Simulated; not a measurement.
## Which functional gave which column?

LiH in space group Fm-3m was relaxed by PAW and its harmonic phonons by finite displacements (no LO-TO term; negative means unstable) computed by all-electron LAPW, scalar-relativistic, once under each of LDA, PBEsol, r²SCAN.

```json
{"quantity": "volume (Å³/atom)", "A": "8.03", "B": "7.89", "C": "7.47"}
{"quantity": "cell", "A": "a = 4.005 Å", "B": "a = 3.981 Å", "C": "a = 3.909 Å"}
{"quantity": "highest mode", "A": "1101 cm⁻¹", "B": "1052 cm⁻¹", "C": "1077 cm⁻¹"}
{"quantity": "lowest at L", "A": "277 cm⁻¹", "B": "285 cm⁻¹", "C": "300 cm⁻¹"}
{"quantity": "lowest at X", "A": "320 cm⁻¹", "B": "323 cm⁻¹", "C": "337 cm⁻¹"}
{"quantity": "highest at Γ", "A": "608 cm⁻¹", "B": "619 cm⁻¹", "C": "648 cm⁻¹"}
```

Question: Which column belongs to which functional?

Answer: A is r²SCAN, B is PBEsol, C is LDA. The volumes rise from LDA over PBEsol to r²SCAN here. LDA's overbinding makes it the smallest as a rule; the order of the other two is common but has exceptions.

Settings: (A) k mesh 8×8×8, fixed occupations, basis error target 1 meV/atom. (B) k mesh 8×8×8, fixed occupations, basis error target 1 meV/atom. (C) k mesh 10×10×10, fixed occupations, basis error target 1 meV/atom.

Wall times, where recorded: r2SCAN phonon run, 18 s on 2 threads of Arm Neoverse V1; LDA phonon run, 19 s on 2 threads of Arm Neoverse V1; PBEsol phonon run, 28 s on one thread of Intel Xeon Platinum 8259CL (Skylake/Cascade Lake). Each time covers all that its run computed. The hosts were shared with other jobs. The program was a development build.
